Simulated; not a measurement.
This script for the DFT code, driven from Python starts 5 runs on CaCd2As2, space group P-3m1. What input does the engine get in each?

`run_kconv.py`
```python
'''Convergence of CaCd2As2 with the k-point mesh.'''

import csv
import warnings

import dft as az


def main() -> None:
    warnings.simplefilter('ignore', az.DeckWarning)

    lattice = az.Lattice.of(
        (4.391, 0.0, 0.0),
        (-2.1955, 3.80271755, 0.0),
        (0.0, 0.0, 7.184),
    )
    sites = [
        ('Ca', (0.0, 0.0, 0.0)),
        ('Cd', (1 / 3, 2 / 3, 0.6331)),
        ('Cd', (2 / 3, 1 / 3, 0.3669)),
        ('As', (1 / 3, 2 / 3, 0.2382)),
        ('As', (2 / 3, 1 / 3, 0.7618)),
    ]
    crystal = az.Crystal(lattice=lattice)
    for symbol, position in sites:
        crystal = crystal.atom(symbol, position)

    job = (
        crystal.calculation()
        .functional('pbesol', dispersion='d3bjatm')
        .occupations('cold', width=0.02)
        .forces()
        .stress()
    )

    rows = []
    for value in [(3, 3, 1), (3, 3, 2), (6, 6, 2), (6, 6, 4), (12, 12, 4)]:
        rep = job.kpoints(*value).run(threads=1, pin='off').report
        rows.append((value, rep['free_energy_ev'] / len(rep['lattice']['sites']), rep['n_iterations'], sum(rep['stress_gpa'][i][i] for i in range(3)) / 3, max(abs(f) for row in rep['forces_ev_ang'] for f in row), rep['n_kpoints']))

    with open('kconv.csv', 'w', newline='') as handle:
        writer = csv.writer(handle)
        writer.writerow(['mesh', 'F/atom (eV)', 'iterations', 'P (GPa)', 'max component (eV/A)', 'k-points'])
        writer.writerows([round(v, 5) if isinstance(v, float) else v for v in row] for row in rows)

    # differences from the last row
    for row in rows[:-1]:
        shift = 1000 * (row[1] - rows[-1][1])
        print(f'{row[0]}: {shift:+.2f} meV/atom' + ('  (within 2 meV)' if abs(shift) < 2 else ''))


if __name__ == '__main__':
    main()
```

Run 1:
```yaml
crystal:
  lattice:
    - [4.391, 0.0, 0.0]
    - [-2.1955, 3.80271755, 0.0]
    - [0.0, 0.0, 7.184]
  atoms:
    - { symbol: Ca, position: [0.0, 0.0, 0.0] }
    - { symbol: Cd, position: [0.3333333333333333, 0.6666666666666666, 0.6331] }
    - { symbol: Cd, position: [0.6666666666666666, 0.3333333333333333, 0.3669] }
    - { symbol: As, position: [0.3333333333333333, 0.6666666666666666, 0.2382] }
    - { symbol: As, position: [0.6666666666666666, 0.3333333333333333, 0.7618] }
kpoints:
  mp_grid:
    grid: [3, 3, 1]
hamiltonian:
  xc: pbesol
  dispersion: d3bjatm
scf:
  occupations:
    method: cold
    width: 0.02
output:
  forces: true
  stress: true
```

Run 2, against run 1:
```diff
-    grid: [3, 3, 1]
+    grid: [3, 3, 2]
```

Run 3, against run 1:
```diff
-    grid: [3, 3, 1]
+    grid: [6, 6, 2]
```

Run 4, against run 1:
```diff
-    grid: [3, 3, 1]
+    grid: [6, 6, 4]
```

Run 5, against run 1:
```diff
-    grid: [3, 3, 1]
+    grid: [12, 12, 4]
```

`python run_kconv.py` gives:
```text
(3, 3, 1): -8.21 meV/atom
(3, 3, 2): +71.61 meV/atom
(6, 6, 2): +3.39 meV/atom
(6, 6, 4): +3.16 meV/atom
```

The gap on the mesh is very small: such values hang on mesh and functional, which can close or open them. Pressure is positive in compression. The starting cell is as deposited in a crystallographic database; the results hold for this polymorph, which needn't be the stable one. Shifts are counted from the finest mesh, which is itself no proven limit. The whole script took 38 s on 1 thread of Arm Neoverse V1, on a shared host, peak memory 0.61 GiB.
